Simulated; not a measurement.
## O-17 NMR of the central transition in CaH₁₂Cl₂O₆

Cell: a Materials Project structure (computed, not necessarily an observed phase), taken as it stands.

Space group P321 (No. 150); a = 7.8841, c = 4.0303 Å, γ = 120.00°.

```csv
site,Wyckoff,site symmetry,x,y,z
Ca,1a,32.,0.0000,0.0000,0.0000
H2,6g,1,0.1138,0.7657,0.5194
H8,6g,1,0.1001,0.4361,0.0996
Cl,2d,3..,0.6667,0.3333,0.6006
O16,3f,.2.,0.2147,0.2147,0.5000
O19,3e,.2.,0.6885,0.6885,0.0000
```

One atom of each set is listed.

Level of theory: DFT, r2SCAN, plane waves and PAW, scalar-relativistic, 500 eV cutoff, Γ-centred 3×3×5 k-points, Fermi–Dirac smearing 0.02 eV.

O-17 has I = 5/2 and Q = -25.58 mb (Pyykkö 2018); at 35.2 T its Larmor frequency is ν₀ = 203.3 MHz. Only the quadrupole interaction is simulated: positions count from each site's isotropic chemical shift, and J coupling is left out, as are shift anisotropy and dipolar coupling, which fast spinning averages.

**Question.** Give C_Q, η, the quadrupolar product P_Q = |C_Q|(1 + η²/3)^½, the second-order isotropic shift and the breadth of the pattern (fast magic-angle spinning) for each O site.

**Answer.** 

```
site                                     first shell  C_Q (MHz)     η  P_Q (MHz)  δ_QIS (ppm)  breadth (kHz)
 O16  2 H at 0.99 Å, angle 105°; also 2 Ca at 2.63 Å       8.46  0.79       9.30        -12.6           5.80
 O19  2 H at 0.99 Å, angle 107°; also 1 Ca at 2.46 Å       9.40  0.71       10.2        -15.0           7.00
```

δ_QIS = −(ν_Q²/30ν₀²)[I(I+1) − 3/4](1 + η²/3) × 10⁶ ppm with ν_Q = 3|C_Q|/[2I(2I−1)]; it falls as 1/B₀² in ppm, and the breadth as 1/B₀ in kHz.

At O19 V_zz stands upright on the plane of its two bonds (within 1°).

The largest force is 0.6 eV/Å, so the atoms aren't at the calculated equilibrium and relaxing them would move these values.

The run behind this (21 atoms in its input) took 42 s of wall time on one thread of Intel Xeon Platinum 8259CL (Skylake/Cascade Lake), with a peak memory of 0.94 GiB. Launch command: `dft run input.yaml --threads 1 --pin off --max-ram 2560MiB --backend cpu --events-out ev --progress --plain --runs-dir out`. The host was shared with other jobs. The program was a development build.
